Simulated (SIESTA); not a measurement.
# Cu3N (Pm-3m) in SIESTA: notebook, part 2 of 2

SIESTA 5.4.2. The steps go on from the part before.

**3. Single point, PBE, 13.24 Å³/atom**

The input, Cu3N.fdf:

```
SystemName                      Cu3N
SystemLabel                     Cu3N
NumberOfSpecies                 2
NumberOfAtoms                   4
%block ChemicalSpeciesLabel
  1  29 Cu
  2   7 N
%endblock ChemicalSpeciesLabel

LatticeConstant                 1.0 Ang
%block LatticeVectors
     3.7555477468     0.0000000000     0.0000000000
     0.0000000000     3.7555477468     0.0000000000
     0.0000000000     0.0000000000     3.7555477468
%endblock LatticeVectors
AtomicCoordinatesFormat         Fractional
%block AtomicCoordinatesAndAtomicSpecies
     0.0000000000     0.0000000000     0.5000000000  1  Cu
     0.0000000000     0.5000000000     0.0000000000  1  Cu
     0.5000000000     0.0000000000     0.0000000000  1  Cu
     0.0000000000     0.0000000000     0.0000000000  2  N
%endblock AtomicCoordinatesAndAtomicSpecies

%block kgrid.MonkhorstPack
    7   0   0  0.0
    0   7   0  0.0
    0   0   7  0.0
%endblock kgrid.MonkhorstPack
XC.Functional                   GGA
XC.Authors                      PBE
PAO.BasisSize                   SZ
PAO.EnergyShift                 0.003 Ry
Mesh.Cutoff                     800 Ry
OccupationFunction              FD
ElectronicTemperature           0.05 eV
MaxSCFIterations                120
SCF.MustConverge                false
SCF.Mixer.Method                Pulay
SCF.Mixer.Weight                0.25
SCF.Mixer.History               8
SCF.DM.Tolerance                5.0e-05
SCF.H.Tolerance                 1.0e-03 eV
WriteForces                     true
Charge.Mulliken                 end
```

Potentials or basis: PseudoDojo 0.4 standard (PBE files), SZ (energy shift 0.003 Ry).

Started as:

```sh
siesta Cu3N.fdf > Cu3N.out 2>&1
```

It converged, with:

```yaml
Free_energy: -15749.1573 eV
Pressure: 23.6 GPa
Band_gap_on_the_k_mesh: 1.97 eV, indirect (least direct gap 3.70 eV)
```

Caveat: the basis has no polarisation orbitals; short orbitals over semicore shells can move pressures by several GPa; an odd mesh through Γ misses points on the zone boundary, where band edges often lie; the basis of atomic orbitals isn't converged, which shifts pressures, moduli and gaps.

**4. Single point, PBE, 13.52 Å³/atom**

Cu3N.fdf, as its differences from that of step 3:

```diff
@@ -11,5 +11,5 @@
 %block LatticeVectors
-     3.7555477468     0.0000000000     0.0000000000
-     0.0000000000     3.7555477468     0.0000000000
-     0.0000000000     0.0000000000     3.7555477468
+     3.7814488946     0.0000000000     0.0000000000
+     0.0000000000     3.7814488946     0.0000000000
+     0.0000000000     0.0000000000     3.7814488946
 %endblock LatticeVectors
```

Started as:

```sh
siesta < Cu3N.fdf > Cu3N.out 2>&1
```

The run converged. Its results:

| Quantity | Value |
| --- | --- |
| Free energy | -15749.3059 eV |
| Pressure | 19.7 GPa |
| Band gap on the k mesh | 1.87 eV, indirect (least direct gap 3.56 eV) |

Caveat: the basis has no polarisation orbitals; short orbitals over semicore shells can move pressures by several GPa; an odd mesh through Γ misses points on the zone boundary, where band edges often lie; the basis of atomic orbitals isn't converged, which shifts pressures, moduli and gaps.

**5. Single point, PBE, 13.79 Å³/atom**

Cu3N.fdf, as its differences from that of step 4:

```diff
@@ -11,5 +11,5 @@
 %block LatticeVectors
-     3.7814488946     0.0000000000     0.0000000000
-     0.0000000000     3.7814488946     0.0000000000
-     0.0000000000     0.0000000000     3.7814488946
+     3.8070000000     0.0000000000     0.0000000000
+     0.0000000000     3.8070000000     0.0000000000
+     0.0000000000     0.0000000000     3.8070000000
 %endblock LatticeVectors
```

Started as:

```sh
siesta < Cu3N.fdf > Cu3N.out 2>&1
```

It converged, with:

```yaml
Free_energy: -15749.4289 eV
Pressure: 16.1 GPa
Band_gap_on_the_k_mesh: 1.79 eV, indirect (least direct gap 3.42 eV)
```

Caveat: the basis has no polarisation orbitals; short orbitals over semicore shells can move pressures by several GPa; an odd mesh through Γ misses points on the zone boundary, where band edges often lie; the basis of atomic orbitals isn't converged, which shifts pressures, moduli and gaps.

**6. Single point, PBE, 14.07 Å³/atom**

Cu3N.fdf, as its differences from that of step 5:

```diff
@@ -11,5 +11,5 @@
 %block LatticeVectors
-     3.8070000000     0.0000000000     0.0000000000
-     0.0000000000     3.8070000000     0.0000000000
-     0.0000000000     0.0000000000     3.8070000000
+     3.8322126553     0.0000000000     0.0000000000
+     0.0000000000     3.8322126553     0.0000000000
+     0.0000000000     0.0000000000     3.8322126553
 %endblock LatticeVectors
```

Potentials or basis: PseudoDojo 0.4 standard (PBE files), SZ (energy shift 0.003 Ry).

Started as:

```sh
siesta Cu3N.fdf > Cu3N.out 2>&1
```

It converged, with:

- Free energy: -15749.5286 eV
- Pressure: 13.0 GPa
- Band gap on the k mesh: 1.70 eV, indirect (least direct gap 3.29 eV)

Caveat: the basis has no polarisation orbitals; short orbitals over semicore shells can move pressures by several GPa; an odd mesh through Γ misses points on the zone boundary, where band edges often lie; the basis of atomic orbitals isn't converged, which shifts pressures, moduli and gaps.

**7. Single point, PBE, 14.35 Å³/atom**

Cu3N.fdf, as its differences from that of step 6:

```diff
@@ -11,5 +11,5 @@
 %block LatticeVectors
-     3.8322126553     0.0000000000     0.0000000000
-     0.0000000000     3.8322126553     0.0000000000
-     0.0000000000     0.0000000000     3.8322126553
+     3.8570978503     0.0000000000     0.0000000000
+     0.0000000000     3.8570978503     0.0000000000
+     0.0000000000     0.0000000000     3.8570978503
 %endblock LatticeVectors
```

Started as:

```sh
siesta Cu3N.fdf > Cu3N.out 2>&1
```

The run converged. Its results:

```yaml
Free_energy: -15749.6081 eV
Pressure: 10.2 GPa
Band_gap_on_the_k_mesh: 1.62 eV, indirect (least direct gap 3.16 eV)
```

Caveat: the basis has no polarisation orbitals; short orbitals over semicore shells can move pressures by several GPa; an odd mesh through Γ misses points on the zone boundary, where band edges often lie; the basis of atomic orbitals isn't converged, which shifts pressures, moduli and gaps.

**8. Single point, PBE, 14.62 Å³/atom**

Cu3N.fdf, as its differences from that of step 7:

```diff
@@ -11,5 +11,5 @@
 %block LatticeVectors
-     3.8570978503     0.0000000000     0.0000000000
-     0.0000000000     3.8570978503     0.0000000000
-     0.0000000000     0.0000000000     3.8570978503
+     3.8816660150     0.0000000000     0.0000000000
+     0.0000000000     3.8816660150     0.0000000000
+     0.0000000000     0.0000000000     3.8816660150
 %endblock LatticeVectors
```

Started as:

```sh
siesta Cu3N.fdf > Cu3N.out 2>&1
```

The run converged. Its results:

```yaml
Free_energy: -15749.6690 eV
Pressure: 7.5 GPa
Band_gap_on_the_k_mesh: 1.55 eV, indirect (least direct gap 3.04 eV)
```

Caveat: the basis has no polarisation orbitals; short orbitals over semicore shells can move pressures by several GPa; an odd mesh through Γ misses points on the zone boundary, where band edges often lie; the basis of atomic orbitals isn't converged, which shifts pressures, moduli and gaps.

**9. Equation of state, PBE**

Potentials or basis: PseudoDojo 0.4 standard (PBE files), SZ (energy shift 0.003 Ry).

No new run: the results of the series are fitted here.

Results:

| Quantity | Value |
| --- | --- |
| Equilibrium volume | 15.67 Å³/atom (rough: see the caveat) |
| Bulk modulus | 92 GPa (rough) |

Energy against volume, from the lowest point:
| volume (Å³/atom) | energy (meV/atom) |
| --- | --- |
| 12.966 | 172.11 |
| 13.242 | 127.91 |
| 13.518 | 90.77 |
| 13.794 | 60.02 |
| 14.070 | 35.09 |
| 14.346 | 15.21 |
| 14.622 | 0.00 |

Caveat: the basis has no polarisation orbitals; the minimum lies near or beyond the end of the volumes run; short orbitals over semicore shells can move pressures by several GPa; the basis of atomic orbitals isn't converged, which shifts pressures, moduli and gaps; the run has no spin polarisation.

**10. Band structure, PBE**

Cu3N.fdf, as its differences from that of step 8:

```diff
@@ -11,5 +11,5 @@
 %block LatticeVectors
-     3.8816660150     0.0000000000     0.0000000000
-     0.0000000000     3.8816660150     0.0000000000
-     0.0000000000     0.0000000000     3.8816660150
+     3.8070000000     0.0000000000     0.0000000000
+     0.0000000000     3.8070000000     0.0000000000
+     0.0000000000     0.0000000000     3.8070000000
 %endblock LatticeVectors
@@ -30,4 +30,4 @@
 XC.Authors                      PBE
-PAO.BasisSize                   SZ
-PAO.EnergyShift                 0.003 Ry
+PAO.BasisSize                   TZDP
+PAO.EnergyShift                 0.01 Ry
 Mesh.Cutoff                     800 Ry
@@ -44 +44,16 @@
 Charge.Mulliken                 end
+BandLinesScale                  ReciprocalLatticeVectors
+%block BandLines
+    1    0.000000   0.000000   0.000000  \Gamma
+   11    0.000000   0.500000   0.000000  X
+   11    0.500000   0.500000   0.000000  M
+   15    0.000000   0.000000   0.000000  \Gamma
+   18    0.500000   0.500000   0.500000  R
+   15    0.000000   0.500000   0.000000  X
+    1    0.500000   0.500000   0.000000  M
+   11    0.500000   0.500000   0.500000  R
+%endblock BandLines
+%block PAO.PolarizationScheme
+  Cu non-perturbative
+  N non-perturbative
+%endblock PAO.PolarizationScheme
```

Potentials or basis: PseudoDojo 0.4 standard (PBE files), TZDP (energy shift 0.01 Ry).

Started as:

```sh
siesta < Cu3N.fdf > Cu3N.out 2>&1
```

The run converged. Its results:

```yaml
Free_energy: -15756.3890 eV
Pressure: -0.6 GPa
Band_gap_along_the_path: 0.21 eV, indirect (least direct gap 0.78 eV)
```

Levels at the corners of the path, in eV from the valence-band top:
| point | band 29 | band 30 | band 31 | band 32 | band 33 | band 34 |
| --- | --- | --- | --- | --- | --- | --- |
| Γ | -1.87 | -1.87 | -1.73 | 0.97 | 5.47 | 5.47 |
| X | -1.87 | -1.44 | -1.44 | 1.65 | 3.38 | 7.02 |
| M | -1.06 | -1.06 | -0.71 | 0.21 | 3.75 | 4.88 |
| Γ | -1.87 | -1.87 | -1.73 | 0.97 | 5.47 | 5.47 |
| R | 0.00 | 0.00 | 0.00 | 0.79 | 0.79 | 0.79 |
| X | -1.87 | -1.44 | -1.44 | 1.65 | 3.38 | 7.02 |
| M | -1.06 | -1.06 | -0.71 | 0.21 | 3.75 | 4.88 |
| R | 0.00 | 0.00 | 0.00 | 0.79 | 0.79 | 0.79 |

Caveat: semicore shells carry a single zeta, which can move pressures by several GPa and volumes by a few percent; the basis of atomic orbitals isn't converged, which shifts pressures, moduli and gaps.
